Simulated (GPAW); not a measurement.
# HoCd (Pm-3m) in GPAW: convergence with convergence criteria

Aim: find how far convergence criteria must go before the results for HoCd settle, at PBE. This setting moves, with any that are tied to it; all else stays.

Program: GPAW 26.7.0. These are calculated values, not measurements. Logs are shortened: lines on timing, memory, paths and dates and some standing lists are left out, and cuts for length are marked. The log counts tension as positive stress, the text compression.

### Step 1. The structure

The structure is cubic, space group Pm-3m (No. 221). Conventional cell: a = 3.705 Å, b = 3.705 Å, c = 3.705 Å, α = 90.00°, β = 90.00°, γ = 90.00°. Ho (site symmetry m-3m) is surrounded by 8 Cd at 3.21 Å. Around Cd (site symmetry m-3m) lie 8 Ho at 3.21 Å.

The cell comes from a database or a generator and needn't be the stable form of this composition.

### Step 2. With convergence criteria density=0.001 energy=0.01 eigenstates=0.0001

run.py reads:

```python
from ase.dft.bandgap import bandgap
from ase.io import read, write
from ase.units import GPa
from gpaw import GPAW, PW

atoms = read('HoCd.xyz')
atoms.set_initial_magnetic_moments([4.0, 0.0])

calc = GPAW(mode=PW(800),
            xc='PBE',
            kpts={'size': (6, 6, 6), 'gamma': True},
            occupations={'name': 'fermi-dirac', 'width': 0.05},
            nbands=31,
            convergence={'density': 0.001, 'energy': 0.01, 'eigenstates': 0.0001},
            maxiter=100,
            txt='gpaw.txt')
atoms.calc = calc
energy = atoms.get_potential_energy()
forces = atoms.get_forces()
stress = atoms.get_stress()
calc.write('gs.gpw')
write('result.traj', atoms)
print(f'Energy: {energy:.6f} eV')
print('Forces (eV/A):')
print(forces.round(4))
print('Stress (GPa):', (stress / GPa).round(3))
print('Moments:', calc.get_magnetic_moments().round(3))
print('Fermi level:', round(calc.get_fermi_level(), 4), 'eV')
print(f'Gap: {bandgap(calc)[0]:.4f} eV, direct: {bandgap(calc, direct=True)[0]:.4f} eV')
```

HoCd.xyz reads:

```xyz
2
Lattice="3.7049245500 0.0000000000 0.0000000000 0.0000000000 3.7049245500 0.0000000000 0.0000000000 0.0000000000 3.7049245500" Properties=species:S:1:pos:R:3 pbc="T T T"
Ho     1.8524622750      1.8524622750      1.8524622750
Cd     0.0000000000      0.0000000000      0.0000000000
```

Potentials or basis: GPAW PAW data sets (gpaw-data 1.2.1), pw.

The run is started by

```sh
> OMP_NUM_THREADS=1 python run.py
```

Run time: 49 s. Hardware: 1 thread of Arm Neoverse V2, shared host; peak memory 0.25 GiB.

Results:

```
Free energy            : -5.4399 eV
Pressure               : 3.5 GPa
Band gap on the k mesh : none (metal or under the smearing width)
Net moment             : 3.56 μB per cell
Site moments           : Ho +3.46; Cd +0.00 μB
```

### Step 3. With convergence criteria default

Changes to run.py since step 2:

```diff
@@ -13,3 +13,2 @@
             nbands=31,
-            convergence={'density': 0.001, 'energy': 0.01, 'eigenstates': 0.0001},
             maxiter=100,
```

HoCd.xyz is that of step 2.

Potentials or basis: GPAW PAW data sets (gpaw-data 1.2.1), pw.

The run is started by

```sh
> OMP_NUM_THREADS=1 python run.py
```

Run time: 70 s. Hardware: 1 thread of Arm Neoverse V2, shared host; peak memory 0.25 GiB.

Results (log left out):

```
Free energy            : -5.4399 eV
Pressure               : 3.4 GPa
Band gap on the k mesh : none (metal or under the smearing width)
Net moment             : 3.56 μB per cell
Site moments           : Ho +3.46; Cd +0.00 μB
```

### Step 4. With convergence criteria density=1e-05 energy=1e-05

Changes to run.py since step 3:

```diff
@@ -13,2 +13,3 @@
             nbands=31,
+            convergence={'density': 1e-05, 'energy': 1e-05},
             maxiter=100,
```

HoCd.xyz is that of step 3.

The run is started by

```sh
> OMP_NUM_THREADS=1 python run.py
```

Wall time 74 s (1 thread of Arm Neoverse V2, shared host); peak memory 0.25 GiB.

The run converged. Its results:

```
Free energy            : -5.4399 eV
Pressure               : 3.4 GPa
Band gap on the k mesh : none (metal or under the smearing width)
Net moment             : 3.56 μB per cell
Site moments           : Ho +3.46; Cd +0.00 μB
```

### Step 5. With convergence criteria density=1e-05 forces=0.0001

Changes to run.py since step 4:

```diff
@@ -13,3 +13,3 @@
             nbands=31,
-            convergence={'density': 1e-05, 'energy': 1e-05},
+            convergence={'density': 1e-05, 'forces': 0.0001},
             maxiter=100,
```

HoCd.xyz is that of step 4.

The run is started by

```sh
> OMP_NUM_THREADS=1 python run.py
```

It took 76 s on 1 thread of Arm Neoverse V2, shared host; peak memory 0.25 GiB.

Results (log left out):

```
Free energy            : -5.4399 eV
Pressure               : 3.4 GPa
Band gap on the k mesh : none (metal or under the smearing width)
Net moment             : 3.56 μB per cell
Site moments           : Ho +3.46; Cd +0.00 μB
```

### Step 6. With convergence criteria density=1e-06 energy=1e-06 eigenstates=1e-10

Changes to run.py since step 5:

```diff
@@ -13,3 +13,3 @@
             nbands=31,
-            convergence={'density': 1e-05, 'forces': 0.0001},
+            convergence={'density': 1e-06, 'energy': 1e-06, 'eigenstates': 1e-10},
             maxiter=100,
```

HoCd.xyz is that of step 5.

Potentials or basis: GPAW PAW data sets (gpaw-data 1.2.1), pw.

The run is started by

```sh
> OMP_NUM_THREADS=1 python run.py
```

gpaw.txt:

```text
__  _  _
 | _ |_)|_||  |
 |__||  | ||/\| - 26.7.0

Input parameters:
  mode=PW(ecut=800.0),
  convergence={'density': 1e-06, 'energy': 1e-06, 'eigenstates': 1e-10},
  kpts=MonkhorstPack(size=(6, 6, 6), gamma=True),
  maxiter=100,
  nbands=31,
  occupations=Occupations(name='fermi-dirac', width=0.05),
  xc=XC(name='PBE')

Diagonalizing LCAO Hamiltonian
Converting LCAO to pw mode
   .--------.
  /|        |
 * |        |
 | |   Ho   |
 | |        |
 | .--------.
 |/        /
 Cd-------*

Atoms  # Å, Bohr magnetons
|   | symbol |        x |        y |        z |    initial magnetic moments |
|---|--------|----------|----------|----------|-----------------------------|
| 0 |     Ho | 1.852462 | 1.852462 | 1.852462 | ( 0.0000,  0.0000,  4.0000) |
| 1 |     Cd | 0.000000 | 0.000000 | 0.000000 | ( 0.0000,  0.0000,  0.0000) |

Unit cell  # Å
| periodic |        x |        y |        z |  lengths |    angles |
|----------|----------|----------|----------|----------|-----------|
|      yes | 3.704925 | 0.000000 | 0.000000 | 3.704925 | 90.000000 |
|      yes | 0.000000 | 3.704925 | 0.000000 | 3.704925 | 90.000000 |
|      yes | 0.000000 | 0.000000 | 3.704925 | 3.704925 | 90.000000 |

Number of symmetries: 48
Symmetry operations  # r_c * U_cc + t_c -> r_c
|    | kind |            matrix            |
|----|------|------------------------------|
|  0 |  E   |  1, 0, 0,  0, 1, 0,  0, 0, 1 |
|  1 |  σ   |  1, 0, 0,  0, 1, 0,  0, 0,-1 |
|  2 |  σ   |  1, 0, 0,  0, 0, 1,  0, 1, 0 |
|  3 |  C4  |  1, 0, 0,  0, 0, 1,  0,-1, 0 |
|  4 |  C4  |  1, 0, 0,  0, 0,-1,  0, 1, 0 |
|  5 |  σ   |  1, 0, 0,  0, 0,-1,  0,-1, 0 |
[... 189 lines left out ...]
|iter:  10| |   -5.341030 | -5.37 | -2.96 |  +3.5645|
|iter:  11| |   -5.340559 | -6.30 | -3.22 |  +3.5645|
|iter:  12| |   -5.340511 | -7.06 | -3.35 |  +3.5636|
|iter:  13| |   -5.340503 | -6.89 | -3.67 |  +3.5623|
|iter:  14| |   -5.340492c| -7.32 | -4.23 |  +3.5617|
|iter:  15| |   -5.340500c| -8.26 | -4.06 |  +3.5619|
|iter:  16| |   -5.340502c| -9.33 | -4.71 |  +3.5620|
|iter:  17| |   -5.340503c|-10.60c| -5.29 |  +3.5620|
|iter:  18| |   -5.340503c|-10.88c| -5.59 |  +3.5620|
|iter:  19| |   -5.340503c|-10.51c| -6.20c|  +3.5620|

Converged in 19 steps
Energy contributions relative to reference atoms: (reference = -495480.077849)

Energy contributions:
  Kinetic:         -40.727166
  Coulomb:          38.500587
  Zero:              0.971252
  External:          0.000000
  Xc:               -3.985790
  Entropy:          -0.198770
  Spinorbit:         0.000000
  ----------------------------
  Free energy:      -5.439888
  Extrapolated:     -5.340503

dipole moment: (-12.369654, -12.369654, -12.369654)  # |e|*Ang

Total magnetic moment: (0.000000, 0.000000, 3.562034)

Local magnetic moments
|        x |        y |        z |
|----------|----------|----------|
| 0.000000 | 0.000000 | 3.463504 |  # Ho   0
| 0.000000 | 0.000000 | 0.000332 |  # Cd   1

Fermi level: 8.366
Eigenvalues  # (at kpt = [0.000, 0.000, 0.000])
| band index |      eig [eV] | occ [0-1] |      eig [eV] | occ [0-1] |
|------------|---------------|-----------|---------------|-----------|
|          0 |       -39.784 |     1.000 |       -38.266 |     1.000 |
|        ... |               |           |               |           |
|          9 |         1.337 |     1.000 |         1.448 |     1.000 |
|         10 |         5.678 |     1.000 |         8.329 |     0.680 |
|         11 |         5.679 |     1.000 |         8.329 |     0.680 |
|         12 |         5.679 |     1.000 |         8.329 |     0.680 |
|         13 |         5.679 |     1.000 |         8.331 |     0.672 |
|         14 |         5.755 |     1.000 |         8.331 |     0.672 |
|         15 |         5.755 |     1.000 |         8.331 |     0.672 |
|         16 |         5.755 |     1.000 |         8.422 |     0.248 |
|         17 |         8.976 |     0.000 |         9.219 |     0.000 |
|         18 |         8.976 |     0.000 |         9.219 |     0.000 |
|         19 |        13.146 |     0.000 |        13.341 |     0.000 |
|         20 |        13.146 |     0.000 |        13.341 |     0.000 |
|         21 |        13.146 |     0.000 |        13.341 |     0.000 |
|         22 |        13.275 |     0.000 |        13.729 |     0.000 |
|         23 |        13.275 |     0.000 |        13.729 |     0.000 |
|        ... |               |           |               |           |
|         30 |        21.590 |     0.000 |        21.770 |     0.000 |

No gap
No difference between direct/indirect transitions

Forces  # eV/Ang
|       x |       y |       z |
|---------|---------|---------|
| 0.00000 | 0.00000 | 0.00000 |  # Ho   0
| 0.00000 | 0.00000 | 0.00000 |  # Cd   1

Stress tensor  # eV/Ang^3
|         x |         y |         z |
|-----------|-----------|-----------|
| -0.021161 | -0.000000 |  0.000000 |
| -0.000000 | -0.021161 |  0.000000 |
|  0.000000 |  0.000000 | -0.021161 |

# Writing to gs.gpw (mode='')
```

Wall time 84 s (1 thread of Arm Neoverse V2, shared host); peak memory 0.25 GiB.

What came out:

- Free energy: -5.4399 eV
- Pressure: 3.4 GPa
- Band gap on the k mesh: none (metal or under the smearing width)
- Net moment: 3.56 μB per cell
- Site moments: Ho +3.46; Cd +0.00 μB

### Step 7. Summary

| convergence criteria | energy less the tightest run, at zero smearing (meV/atom) | pressure (GPa) | SCF cycles | CPU time (s) | peak memory (GiB) |
| --- | --- | --- | --- | --- | --- |
| density=0.001 energy=0.01 eigenstates=0.0001 | -0.03 | 3.54 | 11 | 49 | 0.25 |
| default | 0.00 | 3.38 | 15 | 70 | 0.25 |
| density=1e-05 energy=1e-05 | 0.00 | 3.39 | 17 | 74 | 0.25 |
| density=1e-05 forces=0.0001 | 0.00 | 3.39 | 18 | 76 | 0.25 |
| density=1e-06 energy=1e-06 eigenstates=1e-10 | 0.00 | 3.39 | 19 | 84 | 0.25 |

Against the tightest run, the energy stays within 1 meV/atom from density=0.001 energy=0.01 eigenstates=0.0001 on; the pressure stays within 0.1 GPa from default on. The tightest run that finished is the yardstick and may itself not be fully converged.

Caveats: one-centre terms of the f shell are cut off; the magnetic or orbital state may not be the lowest; spin-orbit coupling is left out, which moves the levels of the heavy elements; without U or exact exchange the f levels are misplaced, which can close gaps and shift moments and volumes.
